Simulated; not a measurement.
# RbAlF$_{4}$: random displacements

Theory: DFT LDA, scalar-relativistic, plane waves, PAW. Settings: plane waves to 420 eV, k-mesh 6×6×4 (Γ-centred), Gaussian smearing 0.05 eV. No spin polarisation. Energies are free energies at this smearing, counted from the undisturbed cell; pressure is positive in compression.

The undisturbed cell (as given, not relaxed at this level, and it needn't be the usual structure):

```xyz
6
Lattice="3.6586 0.0000 0.0000 0.0000 3.6586 0.0000 0.0000 0.0000 6.3061" Properties=species:S:1:pos:R:3 pbc="T T T"
Rb    1.8293    1.8293    3.1530
Al    0.0000    0.0000    0.0000
F     1.8293    0.0000    0.0000
F     0.0000    1.8293    0.0000
F     0.0000    0.0000    1.7468
F     0.0000    0.0000    4.5593
```

The atoms are displaced (Å, in the unstrained cell):

| atom | ux | uy | uz |
| --- | --- | --- | --- |
| Rb1 | -0.008 | -0.117 | -0.082 |
| Al2 | -0.083 | 0.091 | 0.148 |
| F3 | -0.124 | -0.038 | 0.096 |
| F4 | 0.399 | 0.055 | -0.336 |
| F5 | -0.028 | -0.262 | 0.260 |
| F6 | -0.155 | 0.272 | -0.085 |

Strain (Voigt, engineering shear): (0.0043, 0.0056, -0.0013, -0.0125, 0.0136, 0.0010).

Q: What are the energy change, the stress and the forces?

A: ΔE = 301.0 meV/atom; stress (xx, yy, zz, yz, xz, xy; compression positive) (-5.51, -4.33, -13.96, 6.31, 1.09, 1.36) GPa; gap on the mesh 4.56 eV.
```
atom Fx (eV/Å) Fy Fz
 Rb1      -0.19   0.01   0.65
 Al2       0.44  -0.65  -2.47
  F3       2.30   0.72   0.80
  F4      -1.97   0.11   2.12
  F5      -0.37   0.89  -2.60
  F6      -0.21  -1.08   1.51
```

Of two timed runs behind this (LDA single point; inputs of 6 atoms), the shorter took 2.1 s of wall time and the longer 6.5 s, on 2 threads (processor not recorded). Launch command: `dft run input.yaml --threads 2 --pin off --max-ram 2560MiB --backend cpu --events-out ev --progress --plain --runs-dir out`. The program was a development build.
